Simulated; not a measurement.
# RbCaH3: energy along a strain

RbCaH3, Pm-3m, a = 4.547 Å (as given, not relaxed at this level: -0.1 GPa). The structure is a COD entry; whether it is the stable form wasn't checked. The program: PBE, PAW, 420 eV, Γ-centred 6×6×6 mesh on 5 atoms, Gaussian smearing 0.05 eV; no spin polarisation. Cell vectors (Å): 4.547 0.000 0.000; 0.000 4.547 0.000; 0.000 0.000 4.547. The cell is strained by x per cent times the pattern (0 0 0 1 0 0) in the order xx yy zz yz xz xy (engineering shears), with fractional coordinates held. y is the free energy over the start, V0 = 18.802 Å³/atom. Symmetry makes y even in x.

| x (%) | y (meV/atom) |
| --- | --- |
| -6.00 | ? |
| -3.00 | 0.95 |
| 0.00 | 0.00 |
| 0.75 | 0.06 |
| 1.50 | 0.24 |
| 2.25 | 0.53 |
| 3.75 | 1.48 |
| 4.50 | 2.14 |
| 5.25 | 2.91 |

**Question.** Fit y = c2 x² + c4 x⁴ to the other rows, get the stiffness along the pattern, and predict the missing energy.

**Answer.** Least squares on the rows shown. y = 0.1053 x² + 1.251×10⁻⁵ x⁴. The clamped-ion stiffness p·C·p = 2 × 1.053 eV × 160.2 / 18.802 Å³ = 17.9 GPa, which is C44 in these axes. At x = -6.00 the fit asked for gives 3.81 meV/atom. The run gave 3.80 meV/atom, so the fit is 0.01 meV/atom too high, a small miss on the scale of the series.

Cost: 9 of the runs behind this (PBE single point; inputs of 5 atoms) took 1.7 to 3.8 s of wall time each (median 3.8 s), on one thread (processor not recorded). The program was a development build.
